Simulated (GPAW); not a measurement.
Runs of GPAW 26.7.0 on SrNbO3. It takes space group Pm-3m (No. 221, cubic). Conventional cell: a = 4.070 Å, b = 4.070 Å, c = 4.070 Å, α = 90.00°, β = 90.00°, γ = 90.00°. Nb (site symmetry m-3m) is surrounded by 6 O at 2.03 Å. Sr (site symmetry m-3m) has 12 O at 2.88 Å as nearest neighbours. O (site symmetry 4/mmm) is surrounded by 2 Nb at 2.03 Å. The cell comes from a database or a generator and needn't be the stable form of this composition.

```csv
task,level,cell,k mesh,optimizer,fmax,max steps,convergence,ranks,gap on the mesh (eV),pressure (GPa),relaxed volume (Å³/atom)
relaxation of cell and atoms,PBEsol+D3(BJ)+ATM,relaxed,6 × 6 × 6,BFGS,0.02 eV/Å,60,density=1e-05 forces=0.0001,-,none,0.0,12.71
relaxation of cell and atoms,PBEsol+D3,relaxed,6 × 6 × 6,BFGS,0.02 eV/Å,60,density=1e-05 forces=0.0001,-,none,0.0,12.81
single point,PBEsol,"atoms moved at random, drawn with an rms of 0.05 Å",7 × 7 × 7,-,-,-,-,4,none,-7.2,-
relaxation of cell and atoms,PBEsol+D3(BJ),relaxed,6 × 6 × 6,BFGS,0.02 eV/Å,60,density=1e-05 forces=0.0001,-,none,-0.1,12.68
relaxation of cell and atoms,PBEsol+D4,relaxed,6 × 6 × 6,BFGS,0.02 eV/Å,60,density=1e-05 forces=0.0001,-,none,0.0,(a)
```

Alike in all rows: potentials or basis PAW data sets generated in the run's folder for this functional, pw; no spin polarisation; cutoff (eV) 800; smearing fermi-dirac 0.05 eV.

Task: Fill in the values left out.

Result: (a) 12.80.

Caveats: an odd number of electrons without spin polarisation forces a metal; a magnetic or distorted state may lie lower; the real-space grid changes only in steps as the cell moves (some runs); pairwise dispersion overbinds metals, which lowers pressure and volume (some runs).

A k mesh can miss the band edges, and the runs leave out spin-orbit coupling on Nb, Sr.

A gap of «none» marks a metal or a gap under the smearing width.

Cost: 5 timed runs behind this (inputs of 5 atoms) took 2.2 to 2.4 min of wall time each (median 2.3 min), on 1 to 4 threads or MPI ranks of Arm Neoverse V1 or Arm Neoverse V2. For example: PBEsol single point, 2.2 min on 4 MPI ranks; PBEsol+D3 cell relaxation, 2.3 min on one thread; PBEsol+D3(BJ) cell relaxation, 2.3 min on one thread; PBEsol+D4 cell relaxation, 2.4 min on one thread. This isn't a like-for-like benchmark. The hosts were shared, so the times are rough.
